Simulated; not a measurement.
**BaSrO₂ (R-3m) from LDA to hybrids**

All numbers come from an electronic-structure code. No spin polarisation and no zero-point or thermal motion.

The cell is BaSrO₂ (R-3m) from a database of computed structures; cell and atoms were relaxed with r2SCAN. The symmetry is R-3m (No. 166, trigonal); a = 3.776 Å, c = 18.621 Å in the conventional setting, 19.16 Å³ an atom. Ba has 6 O at 2.73 Å; Sr has 6 O at 2.62 Å; O has 3 Sr at 2.62 Å and 3 Ba at 2.73 Å.

Band edges at fixed r2SCAN geometry:

| level | k mesh | gap (eV) | kind | edges | least direct gap (eV) |
| --- | --- | --- | --- | --- | --- |
| LDA | 8×8×8 | 2.51 | direct | F | 2.51 |
| PBE | 8×8×8 | 2.65 | direct | F | 2.65 |
| r2SCAN | 8×8×8 | 3.03 | direct | F | 3.03 |
| HSE06 | 6×6×6 | 4.00 | direct | F | 4.00 |
| DDH-PBE0 | 6×6×6 | 4.71 | direct | F | 4.71 |
| PBE0 | 6×6×6 | 4.74 | direct | F | 4.74 |
| G0W0@PBE (228 empty bands, 120 eV, 4×4×4) | 4×4×4 | 3.89 | – | F (mesh) | – |

PBE: smearing of 0.02 eV; the others have fixed occupations.
Wave cutoffs: 420 eV, 500 eV (r2SCAN).
The G0W0 gap is PBE's gap over the path plus the quasiparticle shift read on the mesh. G0W0 values are finite-basis, finite-mesh values.

With HSE06 the gap is 4.00 eV and direct, at F. With r2SCAN, at Γ the top three valence levels group as 1+2 from the top, spread over 27 meV.

Set against the finite-basis gap of 3.89 eV from G0W0@PBE (228 empty bands, 120 eV, 4×4×4), the closest functional is HSE06, which differs by +0.11 eV, at about 24 times r2SCAN's cost; G0W0 itself took about 13 times r2SCAN's cost. The others: DDH-PBE0 +0.82, PBE0 +0.85, r2SCAN -0.86, PBE -1.24, LDA -1.38 eV. The yardstick's own error is a tenth of an eV or more. r2SCAN covers 28 % of the step from PBE to HSE06, while HSE06 needs about 24 times r2SCAN's cost (on a coarser mesh). All these functionals give a gap of the same kind, direct.

r2SCAN (ground state on 6×6×6): The clamped-ion dielectric constant comes out as 3.74 along x and y, 3.73 along z. Born charges, averaged over directions: Ba +2.69, Sr +2.45, O -2.57 e. PBE (ground state on 6×6×6): The electronic dielectric tensor ε∞ is 4.04 along x and y, 4.03 along z. Born charges, averaged over directions: Ba +2.73, Sr +2.49, O -2.61 e.

On the PBEsol cell (a = 3.744 Å, c = 18.459 Å), with PBEsol: All optical modes at Γ are real, from 75 to 403 cm⁻¹ without the longitudinal term; this says nothing of other wave vectors. With the long-range field the highest mode reaches 428 cm⁻¹. The electronic dielectric tensor ε∞ is 4.13 along x and y, 4.12 along z. With the ions relaxed, ε⁰ is 37.6 along x and y, 35.3 along z. Born charges, averaged over directions: Ba +2.76, Sr +2.50, O -2.63 e.

The runs are scalar-relativistic, without spin-orbit coupling.

The splittings at Γ are without spin-orbit coupling, which regroups them where it is of like size or larger.

The PAW potentials are those of the set soft_1; totals can't be set beside those of other sets.

Time and hardware: 13 timed runs behind this took 9.1 s to 8.5 min of wall time each (median 1.9 min), on 2 threads of Arm Neoverse N1. For example: LDA single point (4 atoms), 9.1 s; r2SCAN single point (4 atoms), 18 s; PBE relaxation (4 atoms), 32 s; r2SCAN relaxation (4 atoms), 60 s; PBEsol phonon run, 3.4 min; HSE06 single point (4 atoms), 7.3 min. Launch command: `dft run input.yaml --threads 2 --pin off --max-ram 2211MiB --backend cpu --events-out ev --progress --plain --runs-dir out`. Each time covers all that its run computed. The hosts were shared, and the program was a development build.
